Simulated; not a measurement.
Here is a calculation.

File input.yaml:

```yaml
crystal:
  lattice:
    - [0.024242, 2.833495, 2.836546]
    - [2.841247, -0.042393, 2.903182]
    - [2.806264, 2.865148, -0.00741]
  atoms:
    - { symbol: "Y", position: [0.5, 0.5, 0.5] }
    - { symbol: Se, position: [0.0, 0.0, 0.0] }
hamiltonian:
  xc: blyp
  pseudopotentials: { kind: paw, source: dft }
kpoints:
  mp_grid: { grid: [6, 6, 6] }
  band_path:
    path:
      - [[0.0, -0.5, 0.0], [0.0, 0.0, 0.0], [0.0, 0.0, -0.5]]
      - [[0.0, -0.5, -0.5], [0.0, 0.0, 0.0], [0.5, 0.5, 0.5]]
      - [[0.5, 0.0, 0.5], [0.0, 0.0, 0.0], [0.5, 0.5, 0.0]]
      - [[0.5, 0.0, 0.0], [0.0, 0.0, 0.0]]
    npoints: 14
scf:
  occupations: { method: tetrahedron }
  n_extra_bands: 6
output:
  forces: true
  stress: true
  fatbands: false
```

Potentials or basis: built-in PAW earlier set.

Run with:

```sh
$ dft run input.yaml --threads 1 --pin off --max-ram 2560MiB --backend cpu --events-out ev --progress --plain --runs-dir out
```

Question: Predict the band gap on the k mesh.

Answer: None (metal or under the smearing width).

Question: What does it give for the pressure?

Answer: 7.3 GPa.

Levels at the corners of the path, in eV from the Fermi level:
```
point  band 10  band 11  band 12  band 13  band 14  band 15  band 16  band 17  band 18  band 19
    X   -14.41    -7.01    -5.03    -4.94     1.93     1.97     2.07     2.25     5.38     5.69
    Γ   -15.44    -3.32    -3.20    -3.15    -0.54    -0.31    -0.19     0.37     0.40     1.00
    Y   -14.38    -6.99    -5.17    -5.00     1.84     1.90     2.21     2.40     5.46     5.62
    L   -14.86    -5.49    -4.21    -4.02    -2.20     1.53     2.47     2.96     3.00     3.33
    Γ   -15.44    -3.32    -3.20    -3.15    -0.54    -0.31    -0.19     0.37     0.40     1.00
    Z   -14.38    -6.99    -5.18    -5.03     1.88     1.95     2.18     2.37     5.41     5.57
    N   -14.87    -5.61    -4.10    -3.95    -2.20     1.45     2.51     2.97     3.03     3.25
    Γ   -15.44    -3.32    -3.20    -3.15    -0.54    -0.31    -0.19     0.37     0.40     1.00
    M   -14.87    -5.61    -4.04    -4.01    -2.20     1.45     2.48     2.95     3.08     3.25
    R   -14.36    -6.98    -5.23    -5.12     1.83     2.05     2.23     2.36     5.40     5.63
    Γ   -15.44    -3.32    -3.20    -3.15    -0.54    -0.31    -0.19     0.37     0.40     1.00
```

Caveat: the PAW data sets come from PBE, with cores solved anew for the run's functional, which leaves a small shift of forces and pressure; with tetrahedron occupations forces and stress needn't match the slope of the energy.

Timing: the BLYP band structure behind this (2 atoms in its input) took 12 s of wall time on one thread of Arm Neoverse V1, with a peak memory of 0.4 GiB. The host was shared, so the time is rough. The program was a development build.
